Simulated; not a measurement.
## Sensitivity of the gradients in Na2WO4 to the input

Cell: a Materials Project structure (computed, not necessarily an observed phase), taken as it stands.

Space group Fd-3m:1 (No. 227); a = 9.0749 Å.

```
site  Wyckoff  site symmetry       x       y       z
  Na      16d           .-3m  0.1250  0.3750  0.8750
   W       8a           -43m  0.7500  0.7500  0.2500
   O      32e            .3m  0.8641  0.6359  0.1359
```

One atom of each set is listed; the run and its k-mesh use a cell of 14 atoms with edges of 6.42, 6.42, 6.42 Å.

Reference run. Level of theory: DFT, PBE, plane waves and PAW, scalar-relativistic, 420 eV cutoff, Γ-centred 4×4×4 k-points, Fermi–Dirac smearing 0.02 eV.

Task: The input is changed as follows: `total_charge`: not typed → -1. What happens to V_zz (10²¹ V/m²) and η?

Result: 

```
site  V_zz reference  η reference  V_zz changed  η changed
  Na            0.94         0.00          1.02       0.00
   O            2.11         0.00          2.39       0.00
```

The largest change of V_zz is on O, from 2.11 to 2.39. In per cent, |V_zz| changes by +14 on O (all sites that start above 2). Sites without a gradient aren't listed. The changed cell holds a charge of -1 on a uniform background, so it isn't the neutral crystal. It has an odd number of electrons and no spin polarisation, so the extra carrier is shared by both spins and spread out, where a real one carries spin and can localise. At these positions the changed run has forces up to 1.3 eV/Å, so its atoms aren't at their own equilibrium. The gap no longer holds the Fermi energy in the changed run, so its gradients also hang on the k-mesh and the smearing. SCF iterations: 7 and 10.

On the reference run: Without spin–orbit coupling the gradients at and beside W can be off by some per cent, at some sites by more.

Cost: of two timed runs behind this (inputs of 14 atoms), the shorter took 4.8 s of wall time and the longer 5 s, on one thread of AMD EPYC 9R45 (Zen 5). Launch command: `dft run input.yaml --threads 1 --pin off --max-ram 2560MiB --backend cpu --events-out ev --progress --plain --runs-dir out`. The hosts were shared, so the times are rough. The program was a development build.
